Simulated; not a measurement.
Bulk crystal (BaTiO$_{3}$) after relaxation:

```xyz
5
Lattice="3.9557 0.0000 0.0000 0.0000 3.9557 0.0000 0.0000 0.0000 4.0433" Properties=species:S:1:pos:R:3 pbc="T T T"
Ba    0.0000    0.0000   -0.0198
Ti    1.9779    1.9779    1.9405
O     1.9779    1.9779    0.1001
O     1.9779    0.0000    2.0787
O     0.0000    1.9779    2.0787
```

Miller indices refer to the conventional cell of P4mm (No. 99), a = 3.956 Å, b = 3.956 Å, c = 4.043 Å, α = 90.00°, β = 90.00°, γ = 90.00°. The bulk's gap is 1.85 eV.

The (100) slab of 6 planes, 9.9 Å thick with 15 Å of vacuum as cut; outer planes BaO (top) and TiO2 (bottom).

These are results of DFT PBEsol, scalar-relativistic, plane waves, PAW, not measurements. Plane waves to 420 eV, a k mesh through Γ of 7×7×1 on the computed 15-atom cell and Gaussian smearing (0.05 eV); no spin polarisation. The cell repeats along c with a dipole correction in the vacuum.

With the atoms at the bulk's places:

```json
{
 "Surface energy (mean of both faces)": "1.21 J/m²",
 "Gap of the slab on the mesh": "1.46 eV",
 "Dipole of the slab along +c, per cell": "0.23 e·Å"
}
```

Question: What changes when all atoms relax within this surface cell and its symmetry?

Answer: The energy falls by 0.153 J/m² a face, and the largest move is 0.12 Å.

```
Surface energy (mean of both faces)   : 1.06 J/m²
Gap of the slab on the mesh           : 1.06 eV
Dipole of the slab along +c, per cell : 0.31 e·Å
```

| plane (bottom to top) | atoms | spacing to next, bulk (Å) | relaxed (Å) | change (%) | rumpling (Å) |
| --- | --- | --- | --- | --- | --- |
| 1 | TiO2 | 1.978 | 1.882 | -4.9 | 0.117 |
| 2 | BaO | 1.978 | 2.047 | +3.5 | 0.099 |
| 3 | TiO2 | 1.978 | 1.941 | -1.8 | 0.024 |
| 4 | BaO | 1.978 | 2.043 | +3.3 | 0.036 |
| 5 | TiO2 | 1.978 | 1.864 | -5.8 | 0.028 |
| 6 | BaO |  |  |  | 0.072 |

Spin-orbit coupling is left out, which matters for the bands of heavy elements. The gap is read on a mesh, which can miss the band edges, so it can be too wide.

Wall times, where recorded: PBEsol single point (2 runs, 5 to 15 atoms), 35 to 43 s each on 1 to 2 threads; PBEsol cell relaxation (5 atoms), 2.7 min on one thread; PBEsol relaxation (15 atoms), 7.6 min on 2 threads. They ran on Arm Neoverse V1 or Intel Xeon Platinum 8488C (Sapphire Rapids). Launch command of the longest: `dft run input.yaml --threads 2 --pin off --max-ram 5120MiB --backend cpu --events-out ev --progress --plain --runs-dir out`. Each time covers all that its run computed. The hosts were shared with other jobs. The program was a development build.
